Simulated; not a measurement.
Crystal: YSb.

```
Sb Y
1.0
     0.00000    3.09500    3.09500
     3.09500    0.00000    3.09500
     3.09500    3.09500    0.00000
Sb Y
1 1
Direct
  0.00000 0.00000 0.00000
  0.50000 0.50000 0.50000
```

```yaml
Program: an electronic-structure code
Task: relaxation of cell and atoms
Functional: BLYP
Potentials_or_basis: all-electron LAPW, scalar-relativistic
Basis_error_allowed: 0.001 eV/atom
k_mesh: 8 × 8 × 8
Occupations: fermi-dirac, width 0.05 eV
Spin: no spin polarisation
```

At the start: volume 29.65 Å³/atom.

**Question.** Where does the relaxation end?

**Answer.** Over 5 steps the energy falls by 18.2 meV/atom and the volume is 31.39 Å³/atom (+5.9 %); space group Fm-3m (No. 225, to 0.05 Å).

Step by step:
| step | energy change (eV) | largest force (eV/Å) | volume (Å³) |
| --- | --- | --- | --- |
| 1 | 0.0000 | 0.0000 | 59.29 |
| 2 | -0.0191 | 0.0000 | 65.43 |
| 3 | -0.0363 | 0.0000 | 63.03 |
| 4 | -0.0364 | 0.0000 | 62.79 |
| 5 | -0.0364 | 0.0000 | 62.79 |

Final structure:
```yaml
crystal:
  lattice:
    - [0.00000, 3.15459, 3.15459]
    - [3.15459, 0.00000, 3.15459]
    - [3.15459, 3.15459, 0.00000]
  atoms:
    - { symbol: Sb, position: [0.00000, 0.00000, 0.00000] }
    - { symbol: Y, position: [0.50000, 0.50000, 0.50000] }
```

Timing: the BLYP cell relaxation behind this (2 atoms in its input) took 8.6 s of wall time on one thread of AMD EPYC 9R45 (Zen 5), with a peak memory of 0.36 GiB. Launch command: `dft run input.yaml --threads 1 --pin off --max-ram 3072MiB --backend cpu --events-out ev --progress --plain --runs-dir out`. The host was shared with other jobs. The program was a development build.
